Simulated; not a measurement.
Mo2N: how the energy converges with the cutoff

Mo2N, I4_1/amd, a = 4.200 Å, c = 8.000 Å. The structure is a COD entry; whether it is the stable form wasn't checked. The program: PBE, PAW, cutoff varied, Γ-centred 12×12×12 mesh on 6 atoms, Gaussian smearing 0.10 eV; no spin polarisation. Single points at one geometry, the cutoff alone changed; ΔE is the energy at zero smearing over the run at 850 eV (runs within 0.3 meV/atom of it are left out). The runs up to 380 eV lie under the cutoff recommended for these PAW datasets.

| cutoff (eV) | ΔE (meV/atom) |
| --- | --- |
| 150 | 15570.17 |
| 200 | 3298.46 |
| 250 | 662.11 |
| 300 | 135.25 |
| 350 | 24.01 |
| 380 | 8.86 |
| 420 | ? |
| 460 | 0.90 |
| 520 | 0.39 |

Problem. Assume ΔE falls exponentially with the cutoff, fit y = ln ΔE against x, the cutoff in eV, to the other rows, and predict the missing value.

Solution. y = 9.653, 8.101, 6.495, 4.907, 3.178, 2.182, -0.105, -0.942. Means x = 326.2, y = 4.1836; Σ(Δx)² = 112388, ΣΔxΔy = -3352; the slope is their ratio. y = 13.91 − 0.02982 x, a factor of ten per 77 eV. At 420 eV this gives ΔE = 4.00 meV/atom. The run gave 2.63, a ratio of 1.52. Between neighbouring rows the decay runs from a factor of ten per 67 eV to one per 165 eV, so one exponential is only a rough guide. The fast fall gives way to a slow tail.

Timing: 12 of the runs behind this (PBE single point; inputs of 6 atoms) took 9.2 to 56 s of wall time each (median 23 s), on one thread of Arm Neoverse V1 or Arm Neoverse V2. Launch command: `dft run input.yaml --threads 1 --pin off --max-ram 2560MiB --backend cpu --events-out ev --progress --plain --runs-dir out`. The hosts were shared, so the times are rough. The program was a development build.
